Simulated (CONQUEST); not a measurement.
# LiBi (P4/mmm) in CONQUEST: reference runs

Aim: a first look at LiBi with PBE, on the cell as given and on a disturbed one.

All numbers are computed with CONQUEST 1.3; they aren't measurements. Logs are shortened: lines on timing, memory, paths and dates and some standing lists are left out, and cuts for length are marked.

## Step 1: The crystal as given

It takes space group P4/mmm (No. 123, tetragonal). Conventional cell: a = 3.321 Å, b = 3.321 Å, c = 4.320 Å, α = 90.00°, β = 90.00°, γ = 90.00°. Bi (site symmetry 4/mmm) has 8 Li at 3.19 Å and 4 Bi at 3.32 Å as nearest neighbours. Around Li (site symmetry 4/mmm) lie 8 Bi at 3.19 Å and 4 Li at 3.32 Å.

The cell comes from a database or a generator and needn't be the stable form of this composition.

## Step 2: Single point, PBE

File Conquest_input:

```
IO.Title LiBi
IO.Coordinates coords.dat
IO.FractionalAtomicCoords T
IO.Iprint 2
IO.Iprint_init 1
General.NumberOfSpecies 2
General.PseudopotentialType hamann
AtomMove.TypeOfRun static
AtomMove.FullStress T
Grid.GridCutoff 120
DM.SolutionMethod diagon
Diag.MPMesh T
Diag.GammaCentred T
Diag.MPMeshX 8
Diag.MPMeshY 8
Diag.MPMeshZ 6
Diag.kT 0.00183747
minE.SCTolerance 1e-6
SC.MaxIters 100
IO.AtomChargeOutput T
IO.DumpChargeDensity T
IO.DumpTotPot T
%block ChemicalSpeciesLabel
1 208.980 Bi
2 6.940 Li
%endblock
```

File coords.dat:

```
    6.2750057289     0.0000000000     0.0000000000
    0.0000000000     6.2750057289     0.0000000000
    0.0000000000     0.0000000000     8.1632165388
2
  0.0000000000   0.0000000000   0.0000000000 1 T T T
  0.5000000000   0.5000000000   0.5000000000 2 T T T
```

Potentials or basis: PseudoDojo NC PBE, DZP, grid cutoff 120 Ha.

The run is started by

```sh
> Conquest
```

The log of the run:

```text
Simulation cell dimensions:     6.2750 a0 x     6.2750 a0 x     8.1632 a0

      Atomic coordinates (a0)
         Atom         X         Y         Z  Species
            1    0.0000    0.0000    0.0000        1
            2    3.1375    3.1375    4.0816        2

         Monkhorst-Pack mesh:   8 x   8 x   6 gamma-centred
        This calculation includes non-local pseudopotentials,
         with a maximum core radius of     10.08002921

    Job title: LiBi
    Job to be run: static calculation

    Ground state search:
      Support functions represented with PAO basis
      1:1 PAO to SF mapping
      Non-spin-polarised electrons
      Solving for the K matrix using diagonalisation
      Using Fermi-Dirac smearing

    Integration grid size:     32 x   32 x   48

    Integration grid spacing:  0.196 a0 x 0.196 a0 x 0.170 a0

    Number of species:  2
    --------------------------------------------------------
    |   #  mass (au)  Charge (e)  SF Rad (a0)  NSF  Label  |
    --------------------------------------------------------
    |   1    208.980      15.000        7.648   18  Bi     |
    |   2      6.940       3.000       10.393    6  Li     |
    --------------------------------------------------------
          SCF tolerance:                 0.00000100
          SCF iterations:               100

    The functional used will be GGA PBE96

           radial cut-off to be used is taken to be max PAO cut-off radius for this species:    7.450315

           greatest ang. mom. for making density from PAOs:  2

           radial cut-off to be used is taken to be max PAO cut-off radius for this species:   10.080029

           greatest ang. mom. for making density from PAOs:  1
    Minimum blocs/proc is      768. Maximum blocs/proc is      768
    set_atom_dens: In set_atomic_density, electrons :      18.000000000000
 matrix_size & matrix_size_padH =           24          24

    Screened ion int: energy:     -64.809864533691 Ha

    new_SC_potl: Starting.  Tolerance:  0.10000E-05

    PulayMixSC: Starting Pulay mixing, A_up =  0.500 A_dn =  0.500
    PulayMixSC: Spin non-polarised calculation.
          Harris-Foulkes Energy            :       -89.274583446164741 Ha
          GroundState Energy (E-(1/2)TS)   :       -89.274671494918920 Ha
          Free Energy (E-TS)               :       -89.274759543673099 Ha
          DFT Total Energy                 :       -89.269349057796262 Ha
          Total number of electrons        :        17.999999999999410
    PulayMixSC: Pulay iteration     1 residual:              0.16088E-02
          Harris-Foulkes Energy            :       -89.271565278807145 Ha
          GroundState Energy (E-(1/2)TS)   :       -89.271659081311370 Ha
          Free Energy (E-TS)               :       -89.271752883815594 Ha
          DFT Total Energy                 :       -89.271393947034625 Ha
          Total number of electrons        :        18.000013646635022
    PulayMixSC: Pulay iteration     2 residual:              0.49665E-03
          Harris-Foulkes Energy            :       -89.271436425947542 Ha
          GroundState Energy (E-(1/2)TS)   :       -89.271533870989416 Ha
          Free Energy (E-TS)               :       -89.271631316031304 Ha
          DFT Total Energy                 :       -89.271428736336617 Ha
          Total number of electrons        :        18.000022529835572
    PulayMixSC: Pulay iteration     3 residual:              0.14479E-03
          Harris-Foulkes Energy            :       -89.271429766821882 Ha
          GroundState Energy (E-(1/2)TS)   :       -89.271527230299355 Ha
          Free Energy (E-TS)               :       -89.271624693776829 Ha
          DFT Total Energy                 :       -89.271429732109482 Ha
          Total number of electrons        :        18.000029217599735
    PulayMixSC: Pulay iteration     4 residual:              0.16634E-04
          Harris-Foulkes Energy            :       -89.271429770917138 Ha
          GroundState Energy (E-(1/2)TS)   :       -89.271527211074627 Ha
          Free Energy (E-TS)               :       -89.271624651232102 Ha
          DFT Total Energy                 :       -89.271429768818223 Ha
          Total number of electrons        :        18.000028687272440
    PulayMixSC: Pulay iteration     5 residual:              0.13601E-05
          Harris-Foulkes Energy            :       -89.271429654922613 Ha
          GroundState Energy (E-(1/2)TS)   :       -89.271527110446016 Ha
          Free Energy (E-TS)               :       -89.271624565969404 Ha
          DFT Total Energy                 :       -89.271429654380071 Ha
          Total number of electrons        :        18.000028499275572
    PulayMixSC: Pulay iteration     6 residual:              0.47918E-06
    PulayMixSC: Reached SCF tolerance of  0.47918E-06 after      6 iterations
      | Number of electrons      =        18.000028
      |* band energy as 2Tr[K.H] =       -16.216768267204014 Ha
      |  screened ion-ion energy =       -64.809864533690998 Ha
      |  Ha correction           =         0.410215632745106 Ha
      |  XC correction           =        -8.655010799938633 Ha
      | GS Energy as E-(1/2)TS   =       -89.271527110446016 Ha
      | Free Energy as E-TS      =       -89.271624565969404 Ha
      |* Harris-Foulkes energy   =       -89.271429654922613 Ha
      |* DFT total energy        =       -89.271429654380071 Ha
      |  estimated accuracy      =        -0.000000000542542 Ha

    force: Forces on atoms (Ha/a0)
    force:  Atom   X              Y              Z
    force:     1  -0.0000000000  -0.0000000000  -0.0000000000
    force:     2  -0.0000000000  -0.0000000000   0.0000000000

    force: Maximum force :        0.00000000(Ha/a0) on atom         1 in y direction
    force: Force Residual:        0.00000000 Ha/a0
    force: Total stress:         -2.08069213     0.00000000     0.00000000 GPa
                             0.00000000    -2.08069213     0.00000000
                             0.00000000     0.00000000     0.19082625
    force: Average pressure:      1.32351933 GPa

    force: Finished force
    get_E_and_F: Change in energy during last step of electronic optimisation:  0.11599E-06

    BIBLIOGRAPHY: Please consider citing the following references in the conquest.bib file

    CONQUEST:         Bowler2002pt, Miyazaki2004, Nakata2020
    Basis:            Bowler2019
    DM:               Bowler:2006xr
    Pseudopotentials: Hamann2013, Bowler2019
    XC functional:    Perdew1996
```

It took 30 s on 1 thread of Intel Xeon 6975P-C (Granite Rapids), shared host; peak memory 0.4 GiB.

Results:

```yaml
Free_energy: -2429.2047 eV
Pressure: 1.3 GPa
Band_gap_on_the_k_mesh: none (metal or under the smearing width)
Mulliken_charges: Bi -0.23; Li +0.23 e
```

Stress tensor (GPa, compression positive):
```
 2.08  0.00  0.00
 0.00  2.08  0.00
 0.00  0.00 -0.19
```

Caveat: Mulliken charges move with the basis; spin-orbit coupling is left out, which moves the levels of the heavy elements; the basis of atomic orbitals isn't converged, which shifts pressures, moduli and gaps.

## Step 3: Single point, PBE (atoms moved at random, drawn with an rms of 0.05 Å)

Edit Conquest_input of step 2 so:

```diff
@@ -20,4 +20,2 @@
 IO.AtomChargeOutput T
-IO.DumpChargeDensity T
-IO.DumpTotPot T
 %block ChemicalSpeciesLabel
```

File coords.dat:

```
    6.2750057289     0.0000000000     0.0000000000
    0.0000000000     6.2750057289     0.0000000000
    0.0000000000     0.0000000000     8.1632165388
2
  0.9901530000   0.0037370000   0.0077890000 1 T T T
  0.5071500000   0.5032380000   0.5042880000 2 T T T
```

Potentials or basis: PseudoDojo NC PBE, DZP, grid cutoff 120 Ha.

The run is started by

```sh
> Conquest
```

The log of the run:

```text
Simulation cell dimensions:     6.2750 a0 x     6.2750 a0 x     8.1632 a0

      Atomic coordinates (a0)
         Atom         X         Y         Z  Species
            1    6.2132    0.0234    0.0636        1
            2    3.1824    3.1578    4.1166        2

         Monkhorst-Pack mesh:   8 x   8 x   6 gamma-centred
        This calculation includes non-local pseudopotentials,
         with a maximum core radius of     10.08002921

    Job title: LiBi
    Job to be run: static calculation

    Ground state search:
      Support functions represented with PAO basis
      1:1 PAO to SF mapping
      Non-spin-polarised electrons
      Solving for the K matrix using diagonalisation
      Using Fermi-Dirac smearing

    Integration grid size:     32 x   32 x   48

    Integration grid spacing:  0.196 a0 x 0.196 a0 x 0.170 a0

    Number of species:  2
    --------------------------------------------------------
    |   #  mass (au)  Charge (e)  SF Rad (a0)  NSF  Label  |
    --------------------------------------------------------
    |   1    208.980      15.000        7.648   18  Bi     |
    |   2      6.940       3.000       10.393    6  Li     |
    --------------------------------------------------------
          SCF tolerance:                 0.00000100
          SCF iterations:               100

    The functional used will be GGA PBE96

           radial cut-off to be used is taken to be max PAO cut-off radius for this species:    7.450315

           greatest ang. mom. for making density from PAOs:  2

           radial cut-off to be used is taken to be max PAO cut-off radius for this species:   10.080029

           greatest ang. mom. for making density from PAOs:  1
    Minimum blocs/proc is      768. Maximum blocs/proc is      768
    set_atom_dens: In set_atomic_density, electrons :      18.000000000000
 matrix_size & matrix_size_padH =           24          24

    Screened ion int: energy:     -64.809279369566 Ha

    new_SC_potl: Starting.  Tolerance:  0.10000E-05

    PulayMixSC: Starting Pulay mixing, A_up =  0.500 A_dn =  0.500
    PulayMixSC: Spin non-polarised calculation.
          Harris-Foulkes Energy            :       -89.274533897993209 Ha
          GroundState Energy (E-(1/2)TS)   :       -89.274622310652958 Ha
          Free Energy (E-TS)               :       -89.274710723312708 Ha
          DFT Total Energy                 :       -89.269298122796499 Ha
          Total number of electrons        :        17.999999999999989
    PulayMixSC: Pulay iteration     1 residual:              0.16094E-02
          Harris-Foulkes Energy            :       -89.271516320529798 Ha
          GroundState Energy (E-(1/2)TS)   :       -89.271610208818757 Ha
          Free Energy (E-TS)               :       -89.271704097107715 Ha
          DFT Total Energy                 :       -89.271345133146482 Ha
          Total number of electrons        :        18.000015335874135
    PulayMixSC: Pulay iteration     2 residual:              0.49699E-03
          Harris-Foulkes Energy            :       -89.271386657710707 Ha
          GroundState Energy (E-(1/2)TS)   :       -89.271484104496764 Ha
          Free Energy (E-TS)               :       -89.271581551282821 Ha
          DFT Total Energy                 :       -89.271378985575311 Ha
          Total number of electrons        :        18.000026709499714
    PulayMixSC: Pulay iteration     3 residual:              0.14494E-03
          Harris-Foulkes Energy            :       -89.271380541272350 Ha
          GroundState Energy (E-(1/2)TS)   :       -89.271478003335787 Ha
          Free Energy (E-TS)               :       -89.271575465399209 Ha
          DFT Total Energy                 :       -89.271380506701121 Ha
          Total number of electrons        :        18.000029928467463
    PulayMixSC: Pulay iteration     4 residual:              0.16669E-04
          Harris-Foulkes Energy            :       -89.271380614658909 Ha
          GroundState Energy (E-(1/2)TS)   :       -89.271478052537972 Ha
          Free Energy (E-TS)               :       -89.271575490417035 Ha
          DFT Total Energy                 :       -89.271380612480925 Ha
          Total number of electrons        :        18.000031056084453
    PulayMixSC: Pulay iteration     5 residual:              0.13684E-05
          Harris-Foulkes Energy            :       -89.271380288352901 Ha
          GroundState Energy (E-(1/2)TS)   :       -89.271477740348729 Ha
          Free Energy (E-TS)               :       -89.271575192344557 Ha
          DFT Total Energy                 :       -89.271380288079698 Ha
          Total number of electrons        :        18.000031324685175
    PulayMixSC: Pulay iteration     6 residual:              0.39720E-06
    PulayMixSC: Reached SCF tolerance of  0.39720E-06 after      6 iterations
      | Number of electrons      =        18.000031
      |* band energy as 2Tr[K.H] =       -16.216885910704605 Ha
      |  screened ion-ion energy =       -64.809279369566397 Ha
      |  Ha correction           =         0.409771919774667 Ha
      |  XC correction           =        -8.654985919930429 Ha
      | GS Energy as E-(1/2)TS   =       -89.271477740348729 Ha
      | Free Energy as E-TS      =       -89.271575192344557 Ha
      |* Harris-Foulkes energy   =       -89.271380288352901 Ha
      |* DFT total energy        =       -89.271380288079698 Ha
      |  estimated accuracy      =        -0.000000000273204 Ha

    force: Forces on atoms (Ha/a0)
    force:  Atom   X              Y              Z
    force:     1   0.0008461971  -0.0000197000  -0.0005239197
    force:     2  -0.0009374480  -0.0000046595   0.0005340552

    force: Maximum force :        0.00093745(Ha/a0) on atom         2 in x direction
    force: Force Residual:        0.00103802 Ha/a0
    force: Total stress:         -2.41202111     0.01203181     0.00245890 GPa
                             0.01203181    -2.23374268    -0.00277430
                             0.00245890    -0.00277430     0.00337782
    force: Average pressure:      1.54746199 GPa

    force: Finished force
    get_E_and_F: Change in energy during last step of electronic optimisation:  0.32631E-06

    BIBLIOGRAPHY: Please consider citing the following references in the conquest.bib file

    CONQUEST:         Bowler2002pt, Miyazaki2004, Nakata2020
    Basis:            Bowler2019
    DM:               Bowler:2006xr
    Pseudopotentials: Hamann2013, Bowler2019
    XC functional:    Perdew1996
```

It took 39 s on 1 thread of Intel Xeon 6975P-C (Granite Rapids), shared host; peak memory 0.39 GiB.

Results:

```
Free energy            : -2429.2033 eV
Pressure               : 1.5 GPa
Largest force          : 0.055 eV/Å
Band gap on the k mesh : none (metal or under the smearing width)
Mulliken charges       : Bi -0.23; Li +0.23 e
```

Forces on the atoms (eV/Å):
```
Bi   0.044 -0.001 -0.027
Li  -0.048  0.000  0.027
```

Levels at points of the mesh, in eV from the Fermi level:
```csv
k point,band 7,band 8,band 9,band 10,band 11,band 12
"(0.00, 0.00, 0.00)",-12.44,-1.86,1.63,2.88,2.88,7.69
"(0.00, 0.00, 0.50)",-12.13,-4.62,3.68,3.68,6.29,7.99
"(0.00, 0.50, 0.00)",-10.70,-4.84,0.53,3.00,4.10,5.13
"(0.00, 0.50, 0.50)",-10.33,-4.48,-2.91,1.41,5.56,9.47
"(0.50, 0.00, 0.00)",-10.70,-4.84,0.53,3.00,4.11,5.12
"(0.50, 0.00, 0.50)",-10.34,-4.48,-2.91,1.40,5.56,9.47
"(0.50, 0.50, 0.00)",-8.89,-3.15,-3.15,2.27,2.47,5.96
"(0.50, 0.50, 0.50)",-8.59,-2.42,-2.41,-0.27,2.15,2.16
```

Caveat: Mulliken charges move with the basis; spin-orbit coupling is left out, which moves the levels of the heavy elements; the basis of atomic orbitals isn't converged, which shifts pressures, moduli and gaps.
